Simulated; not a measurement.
TiW:

```
W Ti
1.0
     1.59373   -2.25463    0.00000
     1.59373    2.25463    0.00000
     0.00000    0.00000    4.46812
W Ti
1 1
Direct
  0.50000 0.50000 0.50000
  0.00000 0.00000 0.00000
```

The cell comes from a database or a generator and needn't be the stable form of this composition.

Base run:

| Quantity | Value |
| --- | --- |
| Program | unnamed code |
| Functional | LDA |
| Potentials or basis | all-electron LAPW, scalar-relativistic |
| Cutoff | 281 eV (chosen from the basis error) |
| Basis error allowed | 0.001 eV/atom |
| k mesh | 10 × 10 × 6 |
| Occupations | fermi-dirac, width 0.05 eV |
| Spin | no spin polarisation |

Its results: pressure -10.5 GPa.

Task: The run is repeated on the same cell with these changes: functional from LDA to r2SCAN. What comes out?

Result: Pressure -0.8 GPa.

Wall-clock times with 2 atoms in the input: LDA band structure, 41 s; r2SCAN band structure, 49 s. They ran on one thread of Arm Neoverse V2. Each time covers all that its run computed. The hosts were shared with other jobs. The program was a development build.
